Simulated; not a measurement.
## What spin–orbit coupling does to the bands of ZrB

```
Zr B
1.0
     0.00000    2.32500    2.32500
     2.32500    0.00000    2.32500
     2.32500    2.32500    0.00000
Zr B
1 1
Direct
  0.00000 0.00000 0.00000
  0.50000 0.50000 0.50000
```

Atom numbers follow the list: Zr1, B2.

The geometry is COD entry 9008776, unchecked; take it as a test cell.

Spin polarisation is left out, and whether a magnetic state lies lower isn't shown here.

All numbers are computed: DFT, PBE, all-electron LAPW, scalar-relativistic; DFT, PBE, all-electron LAPW, Dirac equation with spin-orbit coupling.

The runs use a Γ-centred 14×14×14 k mesh, Fermi–Dirac smearing of 0.05 eV, basis error target 0.25 meV/atom, no spin polarisation.

Levels between -8 and 3 eV, each run counted from its own valence-band top where it has a gap, else its Fermi level. Scalar levels are listed once for both spins; with the coupling every spinor state is counted. Levels near the edges of the range can cross them.

Question: At Γ (0.000, 0.000, 0.000) the scalar-relativistic levels are 1.94 (×3). What are they with spin–orbit coupling?

Answer: 1.92 (×4), 1.99 (×2).

Question: At X (0.500, 0.000, 0.500) the scalar-relativistic levels are -6.48, -1.11, -0.28, 2.56 (×2). What are they with spin–orbit coupling?

Answer: -6.48 (×2), -1.11 (×2), -0.30 (×2), 2.49 (×2), 2.64 (×2).

Of two timed runs behind this (inputs of 2 atoms), the shorter took 20 s of wall time and the longer 4.1 min, on one thread of Arm Neoverse V1 (where recorded). Launch command of the longer: `dft run input.yaml --threads 1 --pin off --max-ram 2048MiB --backend cpu --events-out ev --progress --plain --runs-dir out`. Some hosts were shared, and the program was a development build.
